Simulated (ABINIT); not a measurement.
Crystal: TaN.

```
Ta N
1.0
     0.00000    2.17900    2.17900
     2.17900    0.00000    2.17900
     2.17900    2.17900    0.00000
Ta N
1 1
Direct
  0.50000 0.50000 0.50000
  0.00000 0.00000 0.00000
```

```yaml
Program: ABINIT 10.8.3 (patched build)
Task: relaxation of cell and atoms
Functional: PBE
Potentials_or_basis: JTH PAW PBE v2.0
Cutoff: 707 eV
k_mesh: 10 × 10 × 10
Occupations: fermi-dirac, width 0.05 eV
Spin: no spin polarisation
```

At the start: pressure 14.5 GPa; volume 10.35 Å³/atom.

Where does the relaxation end?

Over 3 steps the energy falls by 18.3 meV/atom and the volume is 10.77 Å³/atom (+4.1 %); space group Fm-3m (No. 225, to 0.05 Å).

The path:
```tsv
step	energy change (eV)	largest force (eV/Å)	pressure (GPa)	volume (Å³)
1	0.0000	0.0000	14.47	20.69
2	-0.0363	0.0000	-1.30	21.62
3	-0.0367	0.0000	-0.07	21.54
```

Final structure:
```cif
data_structure
_symmetry_space_group_name_H-M 'P 1'
_symmetry_Int_Tables_number 1
_cell_length_a 3.1232
_cell_length_b 3.1232
_cell_length_c 3.1232
_cell_angle_alpha 60.000
_cell_angle_beta 60.000
_cell_angle_gamma 60.000
_cell_volume 21.54
loop_
_atom_site_label
_atom_site_type_symbol
_atom_site_fract_x
_atom_site_fract_y
_atom_site_fract_z
_atom_site_occupancy
Ta1 Ta 0.50000 0.50000 0.50000 1
N1 N 0.00000 0.00000 0.00000 1
```

The PBE cell relaxation behind this (2 atoms in its input) took 1.7 min on one thread of Intel Xeon Platinum 8259CL (Skylake/Cascade Lake). The command was `abinit run.abi > log 2>&1`. The host was shared, so the time is rough.
